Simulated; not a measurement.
SiRu:

```
CELL_PARAMETERS angstrom
2.91612 0.00000 0.00000
0.00000 2.91612 0.00000
0.00000 0.00000 2.91612
ATOMIC_POSITIONS crystal
Ru 0.00000 0.00000 0.00000
Si 0.50000 0.50000 0.50000
```

The cell comes from a database or a generator and needn't be the stable form of this composition.

| Item | Value |
| --- | --- |
| Program | unnamed code |
| Task | relaxation of cell and atoms |
| Functional | PBE |
| Potentials or basis | all-electron LAPW, scalar-relativistic |
| Basis error allowed | 0.001 eV/atom |
| k mesh | 9 × 9 × 9 |
| Occupations | fermi-dirac, width 0.05 eV |
| Spin | no spin polarisation |

At the start: volume 12.40 Å³/atom.

Problem. How do energy, volume and symmetry change on relaxing?

Solution. Over 4 steps the energy falls by 4.6 meV/atom and the volume is 12.67 Å³/atom (+2.1 %); space group Pm-3m (No. 221, to 0.05 Å).

The path:
```tsv
step	energy change (eV)	largest force (eV/Å)	volume (Å³)
1	0.0000	0.0000	24.80
2	-0.0091	0.0000	25.41
3	-0.0093	0.0000	25.33
4	-0.0093	0.0000	25.33
```

Final structure:
```cif
data_structure
_symmetry_space_group_name_H-M 'P 1'
_symmetry_Int_Tables_number 1
_cell_length_a 2.9368
_cell_length_b 2.9368
_cell_length_c 2.9368
_cell_angle_alpha 90.000
_cell_angle_beta 90.000
_cell_angle_gamma 90.000
_cell_volume 25.33
loop_
_atom_site_label
_atom_site_type_symbol
_atom_site_fract_x
_atom_site_fract_y
_atom_site_fract_z
_atom_site_occupancy
Ru1 Ru 0.00000 0.00000 0.00000 1
Si1 Si 0.50000 0.50000 0.50000 1
```

Time and hardware: the PBE cell relaxation behind this (2 atoms in its input) needed 17 s (wall time) on one thread of Arm Neoverse V2, with a peak memory of 0.29 GiB. The command was `dft run input.yaml --threads 1 --pin off --max-ram 3072MiB --backend cpu --events-out ev --progress --plain --runs-dir out`. The host was shared, so the time is rough. The program was a development build.
